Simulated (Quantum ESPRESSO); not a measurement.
Crystal: MoW.

```xyz
2
Lattice="1.5793 -2.2343 0.0000 1.5793 2.2343 0.0000 0.0000 0.0000 4.4866" Properties=species:S:1:pos:R:3 pbc="T T T"
W     1.5793    0.0000    2.2433
Mo    0.0000    0.0000    0.0000
```

The cell comes from a database or a generator and needn't be the stable form of this composition.

| Property | Result |
| --- | --- |
| Program | Quantum ESPRESSO 7.5 |
| Task | relaxation of cell and atoms |
| Functional | PBEsol |
| Dispersion | D4 |
| Potentials or basis | GBRV 1.5 PBEsol |
| Cutoff | 762 eV |
| Density cutoff | 6095 eV |
| k mesh | 8 × 8 × 5 |
| Occupations | fermi-dirac, width 0.05 eV |
| Spin | no spin polarisation |

At the start: pressure -9.2 GPa; volume 15.83 Å³/atom.

How do energy, volume and symmetry change on relaxing?

Over 20 steps the energy falls by 15.9 meV/atom and the volume is 15.33 Å³/atom (-3.1 %); space group Cmmm (No. 65, to 0.05 Å).

Step by step:
```
step  energy change (eV)  largest force (eV/Å)  pressure (GPa)  volume (Å³)
   1              0.0000                0.0000           -9.24        31.66
   2             -0.0201                0.0000           -5.41        31.23
   3             -0.0302                0.0000            1.08        30.57
   4             -0.0303                0.0000            0.95        30.58
   5             -0.0306                0.0000            0.72        30.60
   6             -0.0309                0.0000            0.42        30.63
   7             -0.0311                0.0000            0.07        30.66
   8             -0.0313                0.0000           -0.25        30.69
   9             -0.0315                0.0000           -0.48        30.72
  10             -0.0316                0.0000           -0.59        30.73
  11             -0.0317                0.0000           -0.56        30.72
  12             -0.0318                0.0000           -0.36        30.71
  13             -0.0318                0.0000           -0.01        30.67
  14             -0.0318                0.0000           -0.01        30.67
  15             -0.0318                0.0000           -0.01        30.67
  16             -0.0318                0.0000           -0.01        30.67
  17             -0.0318                0.0000            0.00        30.67
  18             -0.0318                0.0000            0.00        30.67
  19             -0.0318                0.0000            0.00        30.67
  20             -0.0318                0.0000            0.00        30.67
```

Final structure:
```
W Mo
1.0
     1.56656   -2.22657    0.00000
     1.56656    2.22657    0.00000
     0.00000    0.00000    4.39636
W Mo
1 1
Cartesian
  1.5666 0.0000 2.1982
  0.0000 0.0000 0.0000
```

Caveat: pairwise dispersion overbinds metals, which lowers pressure and volume.

The PBEsol+D4 cell relaxation behind this (2 atoms in its input) needed 5.3 min (wall time) on 2 MPI ranks of Arm Neoverse V2. The host was shared with other jobs.
